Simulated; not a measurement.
Al2O3:

```
Al O
1.0
     2.39880    1.38495    4.46271
    -2.39880    1.38495    4.46271
     0.00000   -2.76990    4.46271
Al O
4 6
Direct
  0.69320 0.69320 0.69320
  0.30680 0.30680 0.30680
  0.50000 0.50000 0.50000
  0.00000 0.00000 0.00000
  0.10797 0.39604 0.72036
  0.27964 0.89203 0.60396
  0.60396 0.27964 0.89203
  0.39604 0.72036 0.10797
  0.72036 0.10797 0.39604
  0.89203 0.60396 0.27964
```

Measurements of this composition are mostly on another form, of space group No. 167.

| Property | Result |
| --- | --- |
| Program | unnamed code |
| Task | relaxation of cell and atoms |
| Functional | BLYP |
| Dispersion | D4 |
| Potentials or basis | built-in PAW |
| Cutoff | 420 eV (not typed: the program's choice for these potentials) |
| k mesh | 7 × 7 × 7 |
| Occupations | fermi-dirac, width 0.05 eV |
| Spin | no spin polarisation |

At the start: volume 8.90 Å³/atom.

Task: Where does the relaxation end?

Result: It ends after 9 steps and the volume is 8.95 Å³/atom (+0.7 %); space group R-3 (No. 148, to 0.05 Å).

Step by step:
| step | energy change (eV) | largest force (eV/Å) | volume (Å³) |
| --- | --- | --- | --- |
| 1 | 0.0000 | 0.2477 | 88.96 |
| 2 | -0.0096 | 0.2693 | 89.16 |
| 3 | -0.0145 | 0.1987 | 89.57 |
| 4 | -0.0194 | 0.0698 | 89.23 |
| 5 | -0.0187 | 0.0048 | 89.55 |
| 6 | -0.0188 | 0.0007 | 89.52 |
| 7 | -0.0227 | 0.0007 | 89.52 |
| 8 | -0.0225 | 0.0002 | 89.55 |
| 9 | -0.0226 | 0.0002 | 89.55 |

Final structure:
```
Al O
1.0
     2.40936    1.39104    4.45315
    -2.40936    1.39104    4.45315
     0.00000   -2.78208    4.45315
Al O
4 6
Cartesian
  0.0000 0.0000 9.2927
  0.0000 0.0000 4.0667
  0.0000 0.0000 6.6797
  0.0000 0.0000 0.0000
  -0.6968 -1.3093 5.4632
  -1.4823 -0.0512 7.8962
  0.7854 -1.2581 7.8962
  -0.7854 1.2581 5.4632
  1.4823 0.0512 5.4632
  0.6968 1.3093 7.8962
```

Caveat: the plane-wave basis is chosen anew once the cell has moved, so the energies of steps on either side of that aren't comparable; the pressure holds a Pulay correction of +1.0 GPa for the finite cutoff; the PAW data sets come from PBE, with cores solved anew for the run's functional, which leaves a small shift of forces and pressure.

Run time: the BLYP+D4 cell relaxation behind this (10 atoms in its input) needed 27 s (wall time) on 4 threads of Arm Neoverse V2, with a peak memory of 0.49 GiB. Command: `dft run input.yaml --threads 4 --pin off --max-ram 11264MiB --backend cpu --events-out ev --progress --plain --runs-dir out`. The host was shared with other jobs. The program was a development build.
